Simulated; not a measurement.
# NMR crystallography of Zr₃N₄: given against relaxed positions

Start: a structure deposited in the COD, atoms as given.

```cif
data_Zr3N4
_symmetry_space_group_name_H-M 'I-43d'
_symmetry_Int_Tables_number 220
_cell_length_a 6.7400
_cell_length_b 6.7400
_cell_length_c 6.7400
_cell_angle_alpha 90.000
_cell_angle_beta 90.000
_cell_angle_gamma 90.000
loop_
_atom_site_label
_atom_site_type_symbol
_atom_site_symmetry_multiplicity
_atom_site_Wyckoff_symbol
_atom_site_fract_x
_atom_site_fract_y
_atom_site_fract_z
Zr Zr 12 a 0.3750 0.0000 0.2500
N N 16 c 0.0630 0.0630 0.0630
```

One atom of each set is listed; the run and its k-mesh use a cell of 14 atoms with edges of 5.84, 5.84, 5.84 Å.

Method: Kohn–Sham DFT, PBE, plane waves and PAW (field gradients read without the response of the frozen cores, which leaves them typically 4 to 6 % off), scalar-relativistic, 420 eV cutoff, Γ-centred 6×6×6 k-points, Fermi–Dirac smearing 0.02 eV.

The largest force at the start is 0.32 eV/Å. Relaxing the ions at fixed cell moves them by 0.067 Å at most (atom 9, N) and 0.050 Å rms.

```
site  moved (Å)   first shell before    first shell after  V_zz before (10²¹ V/m²)  η before
  Zr      0.000   8 N at 2.19–2.49 Å   8 N at 2.23–2.44 Å                    13.90      0.00
   N      0.067  6 Zr at 2.19–2.49 Å  6 Zr at 2.23–2.44 Å                     0.91      0.00
```

(1) What are V_zz and η after the relaxation?

## Answers

(1) 

```csv
site,V_zz after,η after,change of V_zz
Zr,9.92,0.00,-3.98
N,0.59,0.00,-0.32
```

The largest change of V_zz is on Zr, from 13.90 to 9.92. In per cent, |V_zz| changes by -29 on Zr, -35 on N (all sites that start above 0.5).

Without spin–orbit coupling (the program notes it for Zr) the gradients can shift by some per cent, and by up to a factor of two, as the program warns. With a gap of 0.7 eV on this mesh, small gradients can still move by 0.1 × 10²¹ V/m² or more as the k-mesh gets denser.

Of two timed runs behind this (inputs of 14 atoms), the shorter took 10 s of wall time and the longer 28 s, on one thread of AMD EPYC 9R14 (Zen 4). Launch command: `dft run input.yaml --threads 1 --pin off --max-ram 3072MiB --backend cpu --events-out ev --progress --plain --runs-dir out`. The hosts were shared, so the times are rough. The program was a development build.
